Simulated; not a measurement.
Write the native input for the program that does the following.

```
Task                : relaxation of cell and atoms
Functional          : RPBE
Dispersion          : D3(BJ)
Potentials or basis : built-in PAW
Cutoff              : 420 eV (not typed: the program's choice for these potentials)
k mesh              : 9 × 9 × 9
Occupations         : fermi-dirac, width 0.05 eV
Spin                : collinear spin, ferromagnetic start
Starting moments    : [2.0, 1.0] μB
```

The system is TiCo.

```
Co Ti
1.0
     2.98611    0.00000    0.00000
     0.00000    2.98611    0.00000
     0.00000    0.00000    2.98611
Co Ti
1 1
Direct
  0.50000 0.50000 0.50000
  0.00000 0.00000 0.00000
```

The cell comes from a database or a generator and needn't be the stable form of this composition.

These files were run (other wordings do the same):

input.yaml

```yaml
crystal:
  lattice:
    - [2.98611099, 0.0, 0.0]
    - [0.0, 2.98611099, 0.0]
    - [0.0, 0.0, 2.98611099]
  atoms:
    - { symbol: Co, position: [0.5, 0.5, 0.5], spin: 2.0 }
    - { symbol: Ti, position: [0.0, 0.0, 0.0], spin: 1.0 }
hamiltonian:
  xc: rpbe
  pseudopotentials: { kind: paw }
  dispersion: d3bj
magnetization:
  spin_polarized: true
kpoints:
  mp_grid: { grid: [9, 9, 9] }
scf:
  occupations: { method: fermi_dirac, width: 0.05 }
output:
  forces: true
  stress: true
relax:
  f_tol: 0.01
  max_steps: 40
  cell: { stress_tol: 0.05 }
```

Potentials or basis: built-in PAW.

Run with:

```bash
$ dft run input.yaml --threads 2 --pin off --max-ram 5632MiB --backend cpu --events-out ev --progress --plain --runs-dir out
```

It gave:

```
Relaxed volume                         : 11.02 Å³/atom
Relaxed cell                           : a = 2.804 Å, b = 2.804 Å, c = 2.804 Å, α = 90.00°, β = 90.00°, γ = 90.00°
Space group after relaxing (to 0.05 Å) : Pm-3m (No. 221)
Energy gained by relaxing              : 279.2 meV/atom
Ionic steps                            : 5
Pressure after relaxing                : 0.0 GPa
Net moment                             : 0.52 μB per cell
Absolute moment                        : 0.58 μB per cell
Site moments                           : Co +0.52; Ti +0.02 μB
```

Caveat: the volume moved by over 15 %; the plane-wave basis is chosen anew once the cell has moved, so the energies of steps on either side of that aren't comparable; the PAW data sets come from PBE, with cores solved anew for the run's functional, which leaves a small shift of forces and pressure.

It took 6 s on 2 threads of Intel(R) Xeon(R) 6975P-C (Granite Rapids), with other jobs on the host, peak memory 0.4 GiB.
